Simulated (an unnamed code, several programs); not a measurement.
An 8-atom cell of Sr2RhH5 (I4mm) from a materials database, relaxed with r2SCAN in the unnamed code (plane waves, PAW): the symmetry is I4mm (No. 107, tetragonal); a = 5.331 Å, c = 7.748 Å in the conventional setting, 13.76 Å³ an atom. Sr is surrounded by 10 H at 2.67–2.74 Å; H is surrounded by 1 Rh at 1.67 Å and 4 Sr at 2.68–2.74 Å; H is surrounded by 1 Rh at 1.80 Å and 4 Sr at 2.67 Å; Rh is surrounded by 5 H at 1.67–1.80 Å. The cell was then scaled with its shape and fractional coordinates held, which makes it stiffer than a relaxed compression. Spin-unpolarised throughout; all numbers are computed.

```
V (Å³/atom)  E (meV/atom)
     12.937         11.47
     13.763          0.00
     14.176          2.49
     14.589          9.46
```

Question: Pass a cubic E = c₀ + c₁u + c₂u² + c₃u³, with u = V − 13.866 Å³, through these points.

Answer: c₀ = 0.16, c₁ = +3.101, c₂ = 14.788, c₃ = -1.7803 (meV and Å³).

Question: Where is the minimum, and what bulk modulus follows?

Answer: dE/du = 0 at u = -0.103, so V₀ = 13.76 Å³. B = V₀ d²E/dV² = 13.76 × (2c₂ + 6c₃u) = 13.76 × 30.676 = 422 meV/Å³, and 1 meV/Å³ is 0.16022 GPa: 68 GPa. A third-order Birch-Murnaghan fit to all five points gives 13.76 Å³ and 67 GPa.

Question: Predict the energy and the pressure at the withheld volume, 13.350 Å³.

Answer: With u = -0.516: E ≈ 2.74 meV and P = −dE/dV ≈ +2.18 GPa. The run gives 2.72 meV and, from its stress, +2.17 GPa.

Run times: 5 of the runs behind this (r2SCAN single point; inputs of 8 atoms) needed 13 to 15 s of wall time each (median 14 s), on 2 threads of Arm Neoverse V1. Launch command: `dft run input.yaml --threads 2 --pin off --max-ram 3686MiB --backend cpu --events-out ev --progress --plain --runs-dir out`. The hosts were shared with other jobs. The unnamed code was a development build.
